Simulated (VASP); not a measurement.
A run of VASP 6.6.1:

INCAR

```
  PREC = Accurate
  ENCUT = 520
  EDIFF = 1E-6
  ISMEAR = 0
  SIGMA = 0.020999999999999998
  LREAL = False
  LASPH = True
  NELM = 100
  ALGO = Normal
  ISIF = 2
  LWAVE = False
  LCHARG = False
  GGA = PE
  NBANDS = 26
```

KPOINTS

```
Automatic mesh
0
Gamma
  7 7 4
```

POSCAR

```
InAs
1.0
    4.3113997005      0.0000000000      0.0000000000
   -2.1556998503      3.7337816665      0.0000000000
    0.0000000000      0.0000000000      7.0887855800
In As
2 2
Direct
    0.3333333333      0.6666666667      0.0005881400
    0.6666666667      0.3333333333      0.5005881400
    0.3333333333      0.6666666667      0.3749118600
    0.6666666667      0.3333333333      0.8749118600
```

Potentials or basis: VASP PAW PBE potentials, release 64 (In_d, As).

Run with:

```sh
$ cat potpaw_PBE.64/In_d/POTCAR potpaw_PBE.64/As/POTCAR > POTCAR
$ mpirun -np 1 vasp_std > vasp.out
```

Hardware: 1 thread of Intel(R) Xeon(R) Platinum 8488C (Sapphire Rapids), on a shared host.

Question: Estimate the wall time of this run.

Answer: Wall time 45 s on 1 thread of Intel(R) Xeon(R) Platinum 8488C (Sapphire Rapids) (shared host), peak memory 0.25 GiB. Counts: scf iterations 14, k points 24.
